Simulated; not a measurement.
Space group P-3m1 (No. 164). a = 4.224 Å, b = 4.224 Å, c = 5.180 Å, α = 90.00°, β = 90.00°, γ = 120.00°
```json
{"atom": "Te", "site": "2d", "symmetry": "3m.", "x": "0.6667", "y": "0.3333", "z": "0.2887"}
{"atom": "Au", "site": "1a", "symmetry": "-3m.", "x": "0.0000", "y": "0.0000", "z": "0.0000"}
```

Equation of state of this Te$_{2}$Au structure (not necessarily the ground state), with shape and atoms relaxed at each volume where symmetry leaves them free. It has no gap at any of these volumes. Method: DFT PBE, scalar-relativistic, plane waves, PAW.

Plane waves to 420 eV, a k mesh through Γ of 12×12×8 on the computed 3-atom cell and Gaussian smearing (0.10 eV); no spin polarisation.

| V (Å³/atom) | E − E(largest V) (meV/atom) | P (GPa) |
| --- | --- | --- |
| 23.475 | 59.27 | 12.02 |
| 24.275 | 9.31 | 8.12 |
| 25.075 | -22.80 | 4.88 |
| 25.876 | -40.14 | 2.20 |
| 26.676 | -45.28 | -0.01 |
| 27.476 | -40.41 | -1.82 |
| 28.276 | -27.36 | -3.30 |
| 29.343 | 0.00 | -4.79 |

Question: Fit a third-order Birch–Murnaghan equation to E(V).

Answer: V0 = 26.66 Å³/atom, B0 = 66 GPa, B0' = 5.6.

Spin-orbit coupling is left out, which matters for the bands of heavy elements.

Wall times with 3 atoms in the input, where recorded: PBE fixed-volume relaxation (7 runs), 60 to 79 s each; PBE cell relaxation, 72 s. They ran on one thread of Arm Neoverse V1. This isn't a like-for-like benchmark. The hosts were shared, so the times are rough. The program was a development build.
